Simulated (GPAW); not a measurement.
# TePtSe (P3m1) in GPAW: single point with PBEsol

Aim: the single point of TePtSe with PBEsol.

Everything below comes from runs of GPAW 26.7.0. Logs are shortened: lines on timing, memory, paths and dates and some standing lists are left out, and cuts for length are marked. The log counts tension as positive stress, the text compression.

## 1. Starting point

It takes space group P3m1 (No. 156, trigonal). The conventional cell has a = 3.908 Å, b = 3.908 Å, c = 5.342 Å, α = 90.00°, β = 90.00°, γ = 120.00°. Pt (site symmetry 3m) has 3 Se at 2.59 Å and 3 Te at 2.65 Å as nearest neighbours. Around Te (site symmetry 3m) lie 3 Pt at 2.65 Å. Se (site symmetry 3m) is surrounded by 3 Pt at 2.59 Å.

The cell comes from a database or a generator and needn't be the stable form of this composition.

## 2. Single point, PBEsol

The input, run.py:

```python
from ase import Atoms
from ase.dft.bandgap import bandgap
from ase.io import write
from ase.units import GPa
from gpaw import GPAW, PW, setup_paths

setup_paths.insert(0, '.')

atoms = Atoms(['Pt', 'Te', 'Se'],
              cell=[[3.9076674072, 0.0, 0.0],
                    [-1.9538337036, 3.3841392442, 0.0],
                    [0.0, 0.0, 5.34241448]],
              scaled_positions=[[0.3333333333, 0.6666666667, 0.99248566],
                                [0.0, 0.0, 0.25261467],
                                [0.6666666667, 0.3333333333, 0.75489867]],
              pbc=True)

calc = GPAW(mode=PW(450),
            xc='PBEsol',
            kpts={'size': (6, 6, 4), 'gamma': True},
            occupations={'name': 'fermi-dirac', 'width': 0.05},
            nbands=26,
            maxiter=120,
            txt='gpaw.txt')
atoms.calc = calc
energy = atoms.get_potential_energy()
forces = atoms.get_forces()
stress = atoms.get_stress()
calc.write('gs.gpw')
write('result.traj', atoms)
print(f'Energy: {energy:.6f} eV')
print('Forces (eV/A):')
print(forces.round(4))
print('Stress (GPa):', (stress / GPa).round(3))
print('Fermi level:', round(calc.get_fermi_level(), 4), 'eV')
print(f'Gap: {bandgap(calc)[0]:.4f} eV, direct: {bandgap(calc, direct=True)[0]:.4f} eV')
```

Potentials or basis: PAW data sets generated in the run's folder for this functional, pw.

Launch:

```bash
$ gpaw-setup -f PBEsol Pt Se Te
$ OMP_NUM_THREADS=1 python run.py
```

gpaw.txt:

```text
__  _  _
 | _ |_)|_||  |
 |__||  | ||/\| - 26.7.0

Input parameters:
  mode=PW(ecut=450.00000000000006),
  kpts=MonkhorstPack(size=(6, 6, 4), gamma=True),
  maxiter=120,
  nbands=26,
  occupations=Occupations(name='fermi-dirac', width=0.05),
  xc=XC(name='PBEsol')

Diagonalizing LCAO Hamiltonian
Converting LCAO to pw mode

         Pt

             Se

       Te

Atoms  # Å, Bohr magnetons
|   | symbol |         x |        y |        z |    initial magnetic moments |
|---|--------|-----------|----------|----------|-----------------------------|
| 0 |     Pt | -0.000000 | 2.256093 | 5.302270 | ( 0.0000,  0.0000,  0.0000) |
| 1 |     Te |  0.000000 | 0.000000 | 1.349572 | ( 0.0000,  0.0000,  0.0000) |
| 2 |     Se |  1.953834 | 1.128046 | 4.032982 | ( 0.0000,  0.0000,  0.0000) |

Unit cell  # Å
| periodic |         x |        y |        z |  lengths |     angles |
|----------|-----------|----------|----------|----------|------------|
|      yes |  3.907667 | 0.000000 | 0.000000 | 3.907667 |  90.000000 |
|      yes | -1.953834 | 3.384139 | 0.000000 | 3.907667 |  90.000000 |
|      yes |  0.000000 | 0.000000 | 5.342414 | 5.342414 | 120.000000 |

Number of symmetries: 6
Symmetry operations  # r_c * U_cc + t_c -> r_c
|   | kind |            matrix            |
|---|------|------------------------------|
| 0 |  σ   |  1, 1, 0,  0,-1, 0,  0, 0, 1 |
| 1 |  E   |  1, 0, 0,  0, 1, 0,  0, 0, 1 |
| 2 |  C3  |  0, 1, 0, -1,-1, 0,  0, 0, 1 |
| 3 |  σ   |  0,-1, 0, -1, 0, 0,  0, 0, 1 |
| 4 |  σ   | -1, 0, 0,  1, 1, 0,  0, 0, 1 |
| 5 |  C3  | -1,-1, 0,  1, 0, 0,  0, 0, 1 |

BZ-sampling:
  Number of BZ points: 144
  Number of IBZ points: 24

  Monkhorst-Pack size: [6, 6, 4]
  Monkhorst-Pack shift: [0.08333333333333333, 0.08333333333333333, 0.125]

K-points  # in reciprocal-cell coordinates
|     |                                coordinates |     weight |
|-----|--------------------------------------------|------------|
|   0 | (  0.00000000,   0.00000000,   0.00000000) | 0.00694444 |
|   1 | (  0.00000000,   0.00000000,   0.25000000) | 0.01388889 |
|   2 | (  0.00000000,   0.00000000,   0.50000000) | 0.00694444 |
|   3 | (  0.16666667,   0.00000000,  -0.25000000) | 0.04166667 |
|   4 | (  0.16666667,   0.00000000,   0.00000000) | 0.04166667 |
|   5 | (  0.16666667,   0.00000000,   0.25000000) | 0.04166667 |
|   6 | (  0.16666667,   0.00000000,   0.50000000) | 0.04166667 |
|   7 | (  0.33333333,  -0.16666667,   0.00000000) | 0.04166667 |
|   8 | (  0.33333333,  -0.16666667,   0.25000000) | 0.08333333 |
|   9 | (  0.33333333,  -0.16666667,   0.50000000) | 0.04166667 |
| ... |                                            |            |
|  23 | (  0.50000000,   0.50000000,   0.50000000) | 0.02083333 |

Plane wave coefficients: 1548
Cutoff: 450.00000000000006 eV

Spin-components: 1 (collinear spins)
Bands:           26
Projectors:      16
Spin-degeneracy: 2
Datatype:        complex128

Parallelization:
  kpt:    1
  domain: 1
  band:   1

Density:
  Valence electrons: 28.0
  Components: 1
  Grid points: [20 20 27]
  Charge: 0.0  # |e|

Potential:
  Grid points: [20 20 27]

species:
  Pt:
    name:    Platinum
    Z:       78.0
    valence: 16
    core:    62
    charge:  0.0  # [|e|]
    compensation charges:
      type: gauss
      rc: 0.41  # [Å]
      lmax: 2
    cutoffs:
      filter: 2.26  # [Å]
      core: 2.26  # [Å]
    projectors
    | kind |    occ | energy [eV] | rcut [Å] |
    |------|--------|-------------|----------|
    |   6s |  1.000 |      -5.666 |    1.307 |
    |   5p |  6.000 |     -56.073 |    1.371 |
    |   6p |  0.000 |      -0.783 |    1.371 |
    |   5d |  9.000 |      -6.179 |    1.307 |
    |    s |        |      21.545 |    1.307 |
    |    d |        |      21.032 |    1.307 |

    Using partial waves for Pt as LCAO basis

  Te:
    name:    Tellurium
    Z:       52.0
    valence: 6
    core:    46
    charge:  0.0  # [|e|]
    compensation charges:
      type: gauss
      rc: 0.36  # [Å]
      lmax: 2
    cutoffs:
      filter: 2.09  # [Å]
      core: 3.17  # [Å]
    projectors
    | kind |    occ | energy [eV] | rcut [Å] |
    |------|--------|-------------|----------|
    |   5s |  2.000 |     -15.132 |    1.180 |
    |   5p |  4.000 |      -5.970 |    1.196 |
    |    s |        |      12.080 |    1.180 |
    |    p |        |      21.241 |    1.196 |
    |    d |        |       0.000 |    1.238 |

    Using partial waves for Te as LCAO basis

  Se:
    name:    Selenium
    Z:       34.0
    valence: 6
    core:    28
    charge:  0.0  # [|e|]
    compensation charges:
      type: gauss
      rc: 0.27  # [Å]
      lmax: 2
    cutoffs:
      filter: 1.77  # [Å]
      core: 2.67  # [Å]
    projectors
    | kind |    occ | energy [eV] | rcut [Å] |
    |------|--------|-------------|----------|
    |   4s |  2.000 |     -17.281 |    0.847 |
    |   4p |  4.000 |      -6.511 |    1.005 |
    |    s |        |       9.930 |    0.847 |
    |    p |        |      20.700 |    1.005 |
    |    d |        |       0.000 |    0.847 |

    Using partial waves for Se as LCAO basis

Reference energy: -751005.831185  # eV

eigensolver:
  PPCG
  Converge bands: occupied
  niter=2

density mixing:
  MSR1-Mixer
  Pratt-step length: 0.05
  Maximum mixing coefficient: 0.75
  Old densities: 10
  SVD Regularization: 0.005
  Good broyden scale: 1.0
  Trust region scale: 1.0
  Backstep threshold: 4.0
  History deletion threshold: 6.0
  Fourier metric: weight=20.0, sigma=0.015

occupation numbers:
  Fermi-Dirac:
    width: 0.0500  # eV

poisson solver:
  ecut: 3600.0000000000005  # eV

xc functional:
  name: PBEsol with 2 nearest neighbor stencil

convergence criteria:
- Maximum [total energy] change in last 3 cyles: 0.0005 eV / valence electron
- Maximum integral of absolute [dens]ity change: 0.0001 electrons / valence electron
- Maximum integral of absolute [eigenst]ate change: 4e-08 eV^2 / valence electron
maximum number of iterations: 120

SCF iterations
|iter     | |      energy | eigst |  dens |
|---------|-|-------------|-------|-------|
|iter:   1| |  -16.616336 | +0.13 |       |
|iter:   2| |  -16.361413 | -1.98 | -1.12 |
|iter:   3| |  -15.921311 | -2.03 | -1.19 |
|iter:   4| |  -15.881401 | -3.14 | -1.56 |
|iter:   5| |  -15.869584 | -3.55 | -1.89 |
|iter:   6| |  -15.869109c| -4.34 | -2.50 |
|iter:   7| |  -15.868956c| -4.98 | -2.83 |
|iter:   8| |  -15.868977c| -5.50 | -3.30 |
|iter:   9| |  -15.868982c| -6.58 | -3.95 |
|iter:  10| |  -15.868982c| -8.04c| -4.68c|

Converged in 10 steps
Energy contributions relative to reference atoms: (reference = -751005.831185)

Energy contributions:
  Kinetic:          -3.195286
  Coulomb:           0.556258
  Zero:             -0.506071
  External:          0.000000
  Xc:              -12.720390
  Entropy:          -0.006986
  Spinorbit:         0.000000
  ----------------------------
  Free energy:     -15.872475
  Extrapolated:    -15.868982

dipole moment: (-8.507688, -14.372493, 17.206913)  # |e|*Ang

Fermi level: 7.666
Eigenvalues  # (at kpt = [0.000, 0.000, 0.000])
| band index |      eig [eV] | occ [0-2] |
|------------|---------------|-----------|
|          0 |       -45.897 |     2.000 |
|        ... |               |           |
|          5 |         1.033 |     2.000 |
|          6 |         1.848 |     2.000 |
|          7 |         1.848 |     2.000 |
|          8 |         3.910 |     2.000 |
|          9 |         3.910 |     2.000 |
|         10 |         5.089 |     2.000 |
[... 8 lines left out ...]
|         19 |        14.227 |     0.000 |
|         20 |        17.388 |     0.000 |
|        ... |               |           |
|         25 |        19.035 |     0.000 |

No gap
No difference between direct/indirect transitions

Forces  # eV/Ang
|        x |       y |        z |
|----------|---------|----------|
|  0.00000 | 0.00000 | -0.00526 |  # Pt   0
| -0.00000 | 0.00000 | -0.04394 |  # Te   1
|  0.00000 | 0.00000 |  0.04922 |  # Se   2

Stress tensor  # eV/Ang^3
|        x |         y |         z |
|----------|-----------|-----------|
| 0.017029 | -0.000000 |  0.000000 |
| 0.000000 |  0.017029 | -0.000000 |
| 0.000000 | -0.000000 |  0.023236 |

# Writing to gs.gpw (mode='')
```

Run time: 25 s. Hardware: 1 thread of Arm Neoverse V1, shared host; peak memory 0.16 GiB.

What came out:

- Free energy: -15.8725 eV
- Pressure: -3.1 GPa
- Largest force: 0.049 eV/Å
- Band gap on the k mesh: none (metal or under the smearing width)

Forces on the atoms (eV/Å):
```
Pt   0.000  0.000 -0.005
Te   0.000  0.000 -0.044
Se   0.000  0.000  0.049
```

Levels at points of the mesh, in eV from the Fermi level:
```csv
k point,band 10,band 11,band 12,band 13,band 14,band 15,band 16,band 17,band 18,band 19
"(0.00, 0.00, 0.00)",-3.76,-2.58,-0.75,-0.75,0.70,1.42,1.42,2.99,4.32,6.56
"(0.00, 0.00, 0.50)",-3.78,-2.69,-1.59,-1.15,-1.15,2.19,2.19,4.36,5.88,5.99
"(0.50, 0.50, 0.00)",-3.46,-3.40,-3.23,-3.16,-2.84,0.40,2.20,4.05,5.39,6.16
"(0.50, 0.50, 0.50)",-3.38,-3.36,-3.13,-2.53,-1.14,0.85,1.30,3.87,4.42,6.49
```

Caveat: the cutoff is short for stress and forces, so pressures can be off by a GPa or more.
